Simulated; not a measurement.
# Al3Cu under changes of volume

One of the cells (14.500 Å³/atom); the others are scaled copies at fixed shape and fractional positions:

```xyz
4
Lattice="2.7784 0.0000 0.0000 0.0000 2.7784 0.0000 0.0000 0.0000 7.5134" Properties=species:S:1:pos:R:3 pbc="T T T"
Cu    0.0000    0.0000    0.0000
Al    1.3892    1.3892    5.8145
Al    1.3892    1.3892    1.6989
Al    0.0000    0.0000    3.7567
```

The cell comes from a database or a generator and needn't be the stable form of this composition.

```yaml
Program: an electronic-structure code
Functional: PBE
Potentials_or_basis: built-in PAW
Cutoff: "420 eV (not typed: the program's choice for these potentials)"
k_mesh: 10 × 10 × 4
Occupations: fermi-dirac, width 0.05 eV
Spin: no spin polarisation
```

```csv
volume (Å³/atom),energy over the lowest point (meV/atom),pressure (GPa),largest force (eV/Å)
13.630,?,?,?
13.920,30.05,9.0,0.000
14.210,16.17,6.4,0.034
14.500,6.81,4.0,0.066
14.790,1.56,1.8,0.095
15.080,0.00,-0.1,0.123
15.370,1.74,-1.8,0.149
```

Question: What does the run at 13.630 Å³/atom give?

Answer: Energy over the lowest point 49.00 meV/atom; pressure 11.9 GPa; largest force 0.038 eV/Å.

Worked out: A Birch-Murnaghan fit of order 3 (a polynomial in V^(-2/3)) to the other rows has its minimum at 15.07 Å³/atom with B0 = V·E''(V) = 96 GPa and B' = 4.4 at fixed shape and positions, which overstates the stiffness. It gives 49.00 meV/atom at 13.630 Å³/atom, against the run's 49.00, and -dE/dV = 12.0 GPa, against 11.9.

Energies are extrapolated to zero smearing.

Timing: 7 timed runs behind this (PBE single point; inputs of 4 atoms) needed 1.4 to 1.8 s of wall time each (median 1.4 s), on 2 threads of Arm Neoverse V2. Launch command: `dft run input.yaml --threads 2 --pin off --max-ram 5120MiB --backend cpu --events-out ev --progress --plain --runs-dir out`. The hosts were shared, so the times are rough. The program was a development build.
